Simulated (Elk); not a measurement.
Runs of Elk 11.2.3 (patched build) on SmS. Symmetry: Fm-3m, No. 225, cubic system. Conventional cell: a = 5.880 Å, b = 5.880 Å, c = 5.880 Å, α = 90.00°, β = 90.00°, γ = 90.00°. Sm (site symmetry m-3m) is surrounded by 6 S at 2.94 Å. S (site symmetry m-3m) is surrounded by 6 Sm at 2.94 Å. 

```tsv
task	potentials or basis	spin	k mesh	band path	tasks	muffin-tin radii	gmaxvr	lmaxapw	rgkmax	mesh quality	gap on the mesh (eV)	moment (μB)
band structure	APW+lo	collinear, ferromagnetic start	8 × 8 × 8	G-X-W-K-G-L-U-W-L-K	[0, 21]	Sm 2.8, S 2.2 bohr	14	9	8	not flagged	-	5.97
single point	APW+lo converged	collinear, ferromagnetic start	8 × 8 × 8	-	[0, 33, 43, 53, 73]	S 2.2, Sm 2.8 bohr	20	10	10	not flagged	none	(a)
band structure	APW+lo	collinear, ferromagnetic start, SOC	5 × 5 × 5	G-X-W-K-G-L-U-W-L-K	[0, 21]	Sm 2.8, S 2.2 bohr	14	9	8	coarse	-	5.87
single point	APW+lo	collinear, ferromagnetic start	8 × 8 × 8	-	[0]	S 2.2, Sm 2.8 bohr	14	9	8	not flagged	none	5.97
```

Alike in all rows: level PBE; cell as given; smearing fermi-dirac 0.05 eV.

Question: Estimate the missing entries.

Answer: (a) 5.96.

Caveats: some runs use coarse meshes; no other magnetic states were tried; the magnetic or orbital state may not be the lowest; without U or exact exchange the f levels are misplaced, which can close gaps and shift moments and volumes; spin-orbit coupling is left out, which moves the levels of the heavy elements (some runs); spin-orbit coupling enters by a second variation, which tends to give splittings of heavy p shells too low and no reliable volumes (some runs).

A k mesh can miss the band edges, and rows without SOC leave out spin-orbit coupling on Sm.

A gap of «none» marks a metal or a gap under the smearing width.

Wall time of the runs with 2 atoms in the input: PBE band structure, 86 s on 4 threads of Intel Xeon Platinum 8175M (Skylake/Cascade Lake); PBE band structure with spin-orbit coupling, 2 min on 4 threads of Intel Xeon Platinum 8175M (Skylake/Cascade Lake); PBE single point (2 runs), 1.8 to 3.5 min each on 4 threads of Arm Neoverse N1. Launch command: `OMP_NUM_THREADS=4 elk`. Each time covers all that its run computed. The hosts were shared with other jobs, which can slow a run.
